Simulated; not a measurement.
TiSe: frozen-core PAW against all-electron methods

```
Ti Se
1.0
     3.55900    0.00000    0.00000
    -1.77950    3.08218    0.00000
     0.00000    0.00000    6.22000
Ti Se
2 2
Cartesian
  0.0000 0.0000 0.0000
  0.0000 0.0000 3.1100
  0.0000 2.0548 1.5550
  1.7795 1.0274 4.6650
```

Atoms are numbered in the order listed.

The geometry is COD entry 9008919, unchecked; take it as a test cell.

Methods: DFT, PBEsol, PAW with the program's default frozen-core files, scalar-relativistic; DFT, PBEsol, all-electron PAW with datasets made for the crystal, scalar-relativistic; DFT, PBEsol, all-electron LAPW, scalar-relativistic.

For PAW: a Γ-centred 11×11×6 k mesh, Fermi–Dirac smearing of 0.05 eV, cutoff 420 eV, no spin polarisation; the PAW files were made with PBE, and the program remakes their frozen cores for this functional. The crystal-made all-electron datasets (AE datasets) take a cutoff of 260 eV at this cell. LAPW targets a basis error of 0.5 meV/atom. The runs share mesh, smearing and spin set-up. Plane-wave (PAW) pressures include the program's estimate of the Pulay term.

Stress and pressure are positive in compression.

In a metal, gradients converge slowly with the k mesh: the values move by tens of per cent from one mesh to another, at times in sign, so only the comparison on one mesh counts.

Levels count from the Fermi level.

```
                                               quantity     PAW  AE datasets    LAPW
                                         pressure (GPa)   -0.67        -0.68   -0.68
                                        stress xx (GPa)   -3.82        -3.83   -3.83
                                        stress zz (GPa)    5.64         5.62    5.63
                         highest filled level at M (eV)  -0.289       -0.289  -0.289
                           lowest empty level at M (eV)   0.692        0.691   0.691
                         highest filled level at A (eV)  -3.396       -3.396  -3.396
                           lowest empty level at A (eV)   0.103        0.103   0.103
                         highest filled level at L (eV)  -1.051       -1.052  -1.052
                           lowest empty level at L (eV)   1.234        1.235   1.234
largest principal field gradient Vzz at Ti1 (10²¹ V/m²)   -2.91        -2.89       –
largest principal field gradient Vzz at Se3 (10²¹ V/m²)    1.30         1.33       –
```

PAW's pressure differs from the LAPW value by about 0.01 GPa or less.

Cost: 3 timed runs behind this (inputs of 4 atoms) needed 42 s to 1.7 min of wall time each, on one thread of Arm Neoverse V1. Launch command: `dft run input.yaml --threads 1 --pin off --max-ram 4096MiB --backend cpu --events-out ev --progress --plain --runs-dir out`. The hosts were shared, and the program was a development build.
